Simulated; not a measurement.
# InP (F-43m): notebook

One crystal, InP, is run at these levels: PBE, exchange-only PBE; tasks: relaxation of cell and atoms, electron localisation function.

All numbers are computed with an electronic-structure code; they aren't measurements. Logs are shortened: lines on timing, memory, paths and dates and some standing lists are left out, and cuts for length are marked.

**Experimental background.**

A printed reference work, data compilation reports, for a bulk crystal of InP at 1.6 K: band gap 1.4236 eV (direct).

How close the calculation comes is told below.

### Step 1. Starting point

It takes space group F-43m (No. 216, cubic). The conventional cell has a = 5.861 Å, b = 5.861 Å, c = 5.861 Å, α = 90.00°, β = 90.00°, γ = 90.00°. Around In (site symmetry -43m) lie 4 P at 2.54 Å. P (site symmetry -43m) is surrounded by 4 In at 2.54 Å.

### Step 2. Relaxation of cell and atoms, PBE (atoms moved at random, drawn with an rms of 0.02 Å)

input.yaml

```yaml
crystal:
  lattice:
    - [0.0, 2.9305, 2.9305]
    - [2.9305, 0.0, 2.9305]
    - [2.9305, 2.9305, 0.0]
  atoms:
    - { symbol: In, position: [-0.000495, -0.001026, -0.000649] }
    - { symbol: P, position: [0.753629, 0.750219, 0.747762] }
hamiltonian:
  xc: pbe
  pseudopotentials: { kind: paw, partial_waves: polarizable }
kpoints:
  mp_grid: { grid: [6, 6, 6] }
scf:
  occupations: { method: methfessel_paxton, width: 0.005 }
output:
  forces: true
  stress: true
relax:
  f_tol: 0.01
  max_steps: 40
  cell: { stress_tol: 0.05 }
```

Potentials or basis: built-in PAW polarizable.

The run is started by

```console
> dft run input.yaml --threads 1 --pin off --max-ram 2560MiB --backend cpu --events-out ev --progress --plain --runs-dir out
```

The program printed:

```text
Warning: RAYON_NUM_THREADS=1 ignored (pool sized by the plan → 1); use --threads N
Engine: dft, aarch64-unknown-linux-gnu
Pseudopotentials: kind: paw
Pseudopotential: In, paw, valence charge 13, recommended cutoff 420 eV (normal), In.paw
Pseudopotential: P, paw, valence charge 5, recommended cutoff 420 eV (normal), P.paw
Functional definition: PBE
  parameter kappa = 0.804
  parameter beta = 0.06672455060314922
  exchange = pbe_x(kappa = kappa, mu = beta*pi^2/3)
  correlation = pbe_c(beta = beta)
Crystal: 2 atoms, lattice volume = 50.333 Å³
Basis set: ecut = 420 eV, 941 PW (Γ), exchange–correlation on 60×60×60 points (8 copies of the dense FFT grid, shifted against one another)
Bands: 13, of which v1, the nominal top of the filled ones, is band 9 counted from 1 (8 counted from 0)
Symmetry: 1 space group operations
Space group: P1 (ITA 1), of the structure as read, at distance tolerance 3.7e-5 Å
k-points: 112 of 216 (time reversal used)
Non-local potential: In, projectors of the file, l = 0: 2, l = 1: 2, l = 2: 2, l = 3: 2
Non-local potential: P, projectors of the file, l = 0: 2, l = 1: 2, l = 2: 2
PAW form: soft (Blöchl's): semilocal exchange-correlation on the pseudo side does not see the compensation charge
PAW one-centre angular grid: In, 590 points (default); XC on 64 Gauss nodes
PAW one-centre angular grid: P, 110 points (default); XC on 64 Gauss nodes
Initial density: superposition of atomic densities (neutral atoms: chi_scale 0, normalization atom), corrected by the library's trained network
Initial wavefunctions: pseudopotential atomic-orbital guess
Functional: x = pbe(κ = 0.804, μ = 0.2195149727645171), c = pbe(β = 0.06672455060314922)
Partial waves of P: polarizable
Partial waves of In: polarizable
SCF iter   1: F=—  HF=-6353.971189 eV  |F-HF|=—  |Δ(HF+E_count)|=         —  Δρ=1.77e-3  dr2=3.18e-3  ethr=1.77e-3  ⟨swp⟩=6.5  Hψ=9878  notcnv=0
preconditioner: auto → none  [insulator: Δε(μ)=0.669 eV  Ē_g=14.748 eV  σ=0.005 eV  W_gap=1.00  n_scr=14 (ndim 8)  ℏωp=22.2 eV  f_vac=0.021  D(μ)=0.00/eV (n_scr^D=0)  ε∞_Penn≈3.3]
SCF iter   2: F=—  HF=-6353.969261 eV  |F-HF|=—  |Δ(HF+E_count)|=   1.93e-3  S|Δr|=    0.00e0  Δρ=1.14e-3  dr2=6.49e-4  ethr=1.77e-5  ⟨swp⟩=3.0  Hψ=4212  notcnv=0
SCF iter   3: F=—  HF=-6353.969072 eV  |F-HF|=—  |Δ(HF+E_count)|=   1.90e-4  S|Δr|=    0.00e0  Δρ=3.52e-4  dr2=6.08e-5  ethr=3.60e-6  ⟨swp⟩=2.2  Hψ=2931  notcnv=0
SCF iter   4: F=—  HF=-6353.969110 eV  |F-HF|=—  |Δ(HF+E_count)|=   3.87e-5  S|Δr|=    0.00e0  Δρ=1.39e-4  dr2=7.17e-6  ethr=3.38e-7  ⟨swp⟩=2.1  Hψ=2918  notcnv=0
SCF iter   5: F=—  HF=-6353.969109 eV  |F-HF|=—  |Δ(HF+E_count)|=   1.02e-6  S|Δr|=    0.00e0  Δρ=3.84e-5  dr2=1.00e-6  ethr=3.98e-8  ⟨swp⟩=2.0  Hψ=2533  notcnv=0
SCF iter   6: F=-6353.969110 eV  HF=-6353.969109 eV  |F-HF|=1.12e-8  |Δ(HF+E_count)|=   1.99e-7  S|Δr|=    0.00e0  Δρ=5.51e-6  dr2=2.72e-8  ethr=5.56e-10  ⟨swp⟩=3.7  Hψ=6205  notcnv=0
SCF 1 converged in 6 iterations: F = -6353.969110 eV  dr2 = 2.72e-8
relax step   1: F+E_penalty+E_count = -6353.96910951 eV  Δ(F+E_penalty+E_count) = +0.000e0 eV  max|allowed force component| = 1.299e-1 eV/Å  Δτ_max = 0.0000 Å  P = +3.344 GPa  Ω = 50.333 Å³  (6 SCF iters, dr2 threshold 1.00e-7 eV, accepted)
Crystal: 2 atoms, lattice volume = 53.199 Å³
Basis set: ecut = 420 eV, 1037 PW (Γ), exchange–correlation on 60×60×60 points (8 copies of the dense FFT grid, shifted against one another)
Initial density: handed on by an earlier stage of this run
Initial wavefunctions: those handed on with the density
Partial waves of P: polarizable
Partial waves of In: polarizable
iter 1 solved again at ethr=3.51e-5 eV; its pass at ethr=3.10e-3 eV (dr2=6.32e-3 eV) is discarded
SCF iter   1: F=—  HF=-6353.996090 eV  |F-HF|=—  |Δ(HF+E_count)|=         —  Δρ=2.53e-3  dr2=6.26e-3  ethr=3.51e-5  ⟨swp⟩=2.0  Hψ=11565  notcnv=0
preconditioner: auto → none  [insulator: Δε(μ)=0.392 eV  Ē_g=14.529 eV  σ=0.005 eV  W_gap=1.00  n_scr=14 (ndim 8)  ℏωp=21.6 eV  f_vac=0.032  D(μ)=0.00/eV (n_scr^D=0)  ε∞_Penn≈3.2]
SCF iter   2: F=—  HF=-6353.994711 eV  |F-HF|=—  |Δ(HF+E_count)|=   1.38e-3  S|Δr|=    0.00e0  Δρ=9.45e-4  dr2=4.98e-4  ethr=3.48e-5  ⟨swp⟩=2.2  Hψ=2353  notcnv=0
SCF iter   3: F=—  HF=-6353.994734 eV  |F-HF|=—  |Δ(HF+E_count)|=   2.32e-5  S|Δr|=    0.00e0  Δρ=4.13e-4  dr2=8.99e-5  ethr=2.76e-6  ⟨swp⟩=4.0  Hψ=3215  notcnv=0
SCF iter   4: F=—  HF=-6353.994780 eV  |F-HF|=—  |Δ(HF+E_count)|=   4.61e-5  S|Δr|=    0.00e0  Δρ=2.14e-4  dr2=2.40e-5  ethr=4.99e-7  ⟨swp⟩=3.1  Hψ=2922  notcnv=0
SCF iter   5: F=—  HF=-6353.994787 eV  |F-HF|=—  |Δ(HF+E_count)|=   6.62e-6  S|Δr|=    0.00e0  Δρ=4.71e-5  dr2=1.19e-6  ethr=1.33e-7  ⟨swp⟩=3.0  Hψ=2780  notcnv=0
SCF iter   6: F=-6353.994788 eV  HF=-6353.994788 eV  |F-HF|=8.39e-9  |Δ(HF+E_count)|=   9.39e-7  S|Δr|=    0.00e0  Δρ=5.86e-6  dr2=2.35e-8  ethr=1.11e-9  ⟨swp⟩=5.0  Hψ=5277  notcnv=0
SCF 2 converged in 6 iterations: F = -6353.994788 eV  dr2 = 2.35e-8
relax step   2: F+E_penalty+E_count = -6353.99478777 eV  Δ(F+E_penalty+E_count) = -2.568e-2 eV  max|allowed force component| = 8.292e-3 eV/Å  Δτ_max = 0.0089 Å  P = -0.339 GPa  Ω = 53.199 Å³  energy of the carried Pulay correction = -6.775e-4 eV  (6 SCF iters, dr2 threshold 2.00e-7 eV, accepted)
Crystal: 2 atoms, lattice volume = 52.924 Å³
Partial waves of P: polarizable
Partial waves of In: polarizable
iter 1 solved again at ethr=2.66e-7 eV; its pass at ethr=3.10e-3 eV (dr2=4.78e-5 eV) is discarded
SCF iter   1: F=—  HF=-6353.995209 eV  |F-HF|=—  |Δ(HF+E_count)|=         —  Δρ=2.28e-4  dr2=5.07e-5  ethr=2.66e-7  ⟨swp⟩=3.1  Hψ=11080  notcnv=0
preconditioner: auto → none  [insulator: Δε(μ)=0.440 eV  Ē_g=14.534 eV  σ=0.005 eV  W_gap=1.00  n_scr=14 (ndim 8)  ℏωp=21.7 eV  f_vac=0.019  D(μ)=0.00/eV (n_scr^D=0)  ε∞_Penn≈3.2]
SCF iter   2: F=—  HF=-6353.995198 eV  |F-HF|=—  |Δ(HF+E_count)|=   1.06e-5  S|Δr|=    0.00e0  Δρ=8.81e-5  dr2=4.09e-6  ethr=2.66e-7  ⟨swp⟩=2.0  Hψ=2136  notcnv=0
SCF iter   3: F=—  HF=-6353.995198 eV  |F-HF|=—  |Δ(HF+E_count)|=   9.23e-8  S|Δr|=    0.00e0  Δρ=3.71e-5  dr2=6.92e-7  ethr=2.27e-8  ⟨swp⟩=2.9  Hψ=2510  notcnv=0
SCF iter   4: F=-6353.995199 eV  HF=-6353.995199 eV  |F-HF|=1.79e-8  |Δ(HF+E_count)|=   2.63e-7  S|Δr|=    0.00e0  Δρ=1.61e-5  dr2=1.29e-7  ethr=1.11e-9  ⟨swp⟩=5.0  Hψ=5243  notcnv=0
SCF 3 converged in 4 iterations: F = -6353.995199 eV  dr2 = 1.29e-7
relax step   3: F+E_penalty+E_count = -6353.99519859 eV  Δ(F+E_penalty+E_count) = -4.108e-4 eV  max|allowed force component| = 4.950e-3 eV/Å  Δτ_max = 0.0005 Å  P = -0.032 GPa  Ω = 52.924 Å³  energy of the carried Pulay correction = -6.140e-4 eV  (4 SCF iters, dr2 threshold 2.00e-7 eV, accepted)
Crystal: 2 atoms, lattice volume = 52.896 Å³
Partial waves of P: polarizable
Partial waves of In: polarizable
iter 1 solved again at ethr=6.09e-9 eV; its pass at ethr=3.10e-3 eV (dr2=1.10e-6 eV) is discarded
SCF iter   1: F=—  HF=-6353.995209 eV  |F-HF|=—  |Δ(HF+E_count)|=         —  Δρ=4.15e-5  dr2=1.12e-6  ethr=6.09e-9  ⟨swp⟩=3.0  Hψ=10390  notcnv=0
preconditioner: auto → none  [insulator: Δε(μ)=0.442 eV  Ē_g=14.537 eV  σ=0.005 eV  W_gap=1.00  n_scr=14 (ndim 8)  ℏωp=21.7 eV  f_vac=0.020  D(μ)=0.00/eV (n_scr^D=0)  ε∞_Penn≈3.2]
SCF iter   2: F=—  HF=-6353.995210 eV  |F-HF|=—  |Δ(HF+E_count)|=   1.41e-6  S|Δr|=    0.00e0  Δρ=1.67e-5  dr2=1.25e-7  ethr=6.09e-9  ⟨swp⟩=2.7  Hψ=2278  notcnv=0
SCF iter   3: F=—  HF=-6353.995210 eV  |F-HF|=—  |Δ(HF+E_count)|=   4.62e-8  S|Δr|=    0.00e0  Δρ=6.37e-6  dr2=2.19e-8  ethr=6.96e-10  ⟨swp⟩=2.7  Hψ=2173  notcnv=0
SCF iter   4: F=-6353.995210 eV  HF=-6353.995210 eV  |F-HF|=3.55e-11  |Δ(HF+E_count)|=   1.26e-8  S|Δr|=    0.00e0  Δρ=1.61e-6  dr2=1.37e-9  ethr=3.67e-11  ⟨swp⟩=5.0  Hψ=5264  notcnv=0
SCF 4 converged in 4 iterations: F = -6353.995210 eV  dr2 = 1.37e-9
relax step   4: F+E_penalty+E_count = -6353.99521005 eV  Δ(F+E_penalty+E_count) = -1.146e-5 eV  max|allowed force component| = 3.296e-5 eV/Å  Δτ_max = 0.0003 Å  P = -0.001 GPa  Ω = 52.896 Å³  energy of the carried Pulay correction = -6.076e-4 eV  (4 SCF iters, dr2 threshold 6.61e-9 eV, accepted)
Initial wavefunctions: pseudopotential atomic-orbital guess (no wavefunctions were taken with the density)
Partial waves of P: polarizable
Partial waves of In: polarizable
iter 1 solved again at ethr=1.09e-6 eV; its pass at ethr=3.10e-3 eV (dr2=1.96e-4 eV) is discarded
SCF iter   1: F=—  HF=-6353.995825 eV  |F-HF|=—  |Δ(HF+E_count)|=         —  Δρ=7.65e-5  dr2=5.61e-7  ethr=1.09e-6  ⟨swp⟩=3.5  Hψ=13864  notcnv=0
eigensolver tolerance schedule: the retry pair's looser diagonalisation over-reported the residual by 348.93 of it (diagonalisation noise at 0.14 of the residual, at the tolerance the schedule requests for it); recorded, not acted on — ethr = c·dr2/N_el stays at c = 1.0e-1
SCF iter   2: F=—  HF=-6353.995829 eV  |F-HF|=—  |Δ(HF+E_count)|=   4.35e-6  S|Δr|=    0.00e0  Δρ=3.29e-5  dr2=1.14e-7  ethr=3.11e-9  ⟨swp⟩=2.3  Hψ=2394  notcnv=0
SCF iter   3: F=—  HF=-6353.995830 eV  |F-HF|=—  |Δ(HF+E_count)|=   6.44e-7  S|Δr|=    0.00e0  Δρ=1.08e-5  dr2=1.60e-8  ethr=6.34e-10  ⟨swp⟩=3.0  Hψ=2573  notcnv=0
SCF iter   4: F=—  HF=-6353.995830 eV  |F-HF|=—  |Δ(HF+E_count)|=   6.41e-8  S|Δr|=    0.00e0  Δρ=1.85e-6  dr2=1.36e-9  ethr=8.89e-11  ⟨swp⟩=2.0  Hψ=2464  notcnv=0
SCF iter   5: F=—  HF=-6353.995830 eV  |F-HF|=—  |Δ(HF+E_count)|=   1.21e-9  S|Δr|=    0.00e0  Δρ=5.04e-7  dr2=4.98e-11  ethr=7.56e-12  ⟨swp⟩=2.2  Hψ=1940  notcnv=0
SCF iter   6: F=-6353.995830 eV  HF=-6353.995830 eV  |F-HF|=1.82e-12  |Δ(HF+E_count)|=  1.07e-10  S|Δr|=    0.00e0  Δρ=8.63e-8  dr2=1.88e-12  ethr=1.00e-12  ⟨swp⟩=6.5  Hψ=6351  notcnv=0
SCF 5 converged in 6 iterations: F = -6353.995830 eV  dr2 = 1.88e-12
relax step   5: F+E_penalty+E_count = -6353.99582978 eV  Δ(F+E_penalty+E_count) = -6.197e-4 eV  max|allowed force component| = 3.359e-5 eV/Å  Δτ_max = 0.0000 Å  P = +0.000 GPa  Ω = 52.896 Å³  stress off target by 2.76e-4 GPa  SCF on the basis re-selected at this cell (its energy is not comparable with the rows above)  (6 SCF iters)
basis re-selected at this cell: Δ(F+E_penalty+E_count) = -6.197e-4 eV, ΔP = +0.001 GPa vs the last step (what re-selecting the basis moved, of the pressure what is left beyond the Pulay correction that the steps carried, after the strain that the cell walked since its last selection, with what the two solves' SCF thresholds leave and, on support functions, any second-order correction that the steps lacked; it is no measure of the basis error at this ecutwfc). This SCF's stress stands 2.76e-4 GPa from its target on what of the cell is left free (relax.cell.stress_tol is 5.00e-2 GPa) and its largest allowed force component is 3.36e-5 eV/Å (relax.f_tol is 1.00e-2 eV/Å): within both
SCF converged after 6 iterations
Stability not checked: this state was not tested for a lower state beside it, because cold or Methfessel-Paxton smearing, or corrected tetrahedra, fill the levels in a way that the test cannot read (fill_not_monotonic; see scf.lower_state_search)
Free energy (F): -6353.995830 eV
Harris-Foulkes:  -6353.995830 eV  (|F-HF|=1.82e-12)
Internal energy: -6353.995830 eV  (E = F + TS)
E sigma→0 (E₀):  -6353.995830 eV
Fermi energy:    6.609679 eV
Step filling:    the computed levels leave a gap of 0.4416 eV = 88.3 smearing widths at the electron count; against every level under it full and every level over it empty, smearing changes F+E_penalty+E_count by +0.00e0 meV and its σ→0 estimate by +0.00e0 meV
--- Per-component energies (eV) ---
  E_band       = -61.093827
  E_kinetic    = 312.267408
  E_local      = -1428.163501  (includes V_loc(G=0)·N_el)
  E_nonlocal   = 401.298149
  E_hartree    = 562.446967
  E_xc         = -276.003548
  E_vxc        = -159.069633  (∫ρ·V_xc dr)
  E_paw        = -4725.175262  (= ΣΔE_a)
  E_vpaw       = -312.320191  (= ΣTr[D̂ρ^β])
  E_aug_tail   = 0.000028  (compensation charges beyond the density's cutoff)
  E_ewald      = -1200.666071
  E_smearing   = -0.000000  (= −TS)
  E_closure    = -0.000000  (closes the sum)
  Σ components = -6353.995830   (vs F -6353.995830, Δ=0.00e0)
--- Forces (eV/Å), atoms counted from 1 ---
  atom   1  In    -0.00000207     0.00001590     0.00003359
  atom   2  P      0.00000207    -0.00001590    -0.00003358
  max |Σ_I F_I| component: 9.85e-9 eV/Å
--- Stress (GPa, compression-positive) ---
        0.000149       0.000091       0.000040
        0.000091       0.000161       0.000026
        0.000040       0.000026       0.000204
  P = ⅓ Tr σ = 0.0002 GPa (0.002 kbar)
--- Relaxed structure (4 steps of the walk, 4 accepted, 1 SCFs on fresh bases) ---
  F+E_penalty+E_count = -6353.99582978 eV   max|allowed force component| = 3.359e-5 eV/Å   (the final SCF, on the basis selected at the relaxed cell)
  cell:  # Å, volume = 52.8962 Å³
    - [3.103816480622285e-7, 2.9794172217147277, 2.979414097064492]
    - [2.979419406693536, -9.958045923442486e-7, 2.9794154032507323]
    - [2.9794193728584606, 2.9794184940658925, -9.619695168635563e-7]
  atoms:
    - { symbol: In, position: [0.0015663278080506383, -0.0004036189731905026, -0.001443213666695024] }
    - { symbol: P, position: [0.7515676721919493, 0.7495966189731905, 0.748556213666695] }
```

Run time: 30 s. Hardware: 1 thread of Arm Neoverse V1, shared host; peak memory 0.43 GiB.

Results:

* Free energy: -6353.9958 eV
* Relaxed volume: 26.45 Å³/atom
* Relaxed cell: a = 4.214 Å, b = 4.214 Å, c = 4.214 Å, α = 60.00°, β = 60.00°, γ = 60.00°
* Space group after relaxing (to 0.05 Å): F-43m (No. 216)
* Energy gained by relaxing: 13.4 meV/atom
* Ionic steps: 5
* Pressure after relaxing: 0.0 GPa
* Band gap on the k mesh: 0.44 eV

The path:
| step | energy change (eV) | largest force (eV/Å) | volume (Å³) |
| --- | --- | --- | --- |
| 1 | 0.0000 | 0.1436 | 50.33 |
| 2 | -0.0257 | 0.0092 | 53.20 |
| 3 | -0.0261 | 0.0055 | 52.92 |
| 4 | -0.0261 | 0.0000 | 52.90 |
| 5 | -0.0267 | 0.0000 | 52.90 |

Final structure:
```
In P
1.0
     0.00000    2.97942    2.97941
     2.97942    0.00000    2.97942
     2.97942    2.97942    0.00000
In P
1 1
Direct
  0.00157 0.99960 0.99856
  0.75157 0.74960 0.74856
```

Caveat: the plane-wave basis is chosen anew once the cell has moved, so the energies of steps on either side of that aren't comparable; spin-orbit coupling is left out, which moves the levels of the heavy elements.

[end of part 1 of 2]
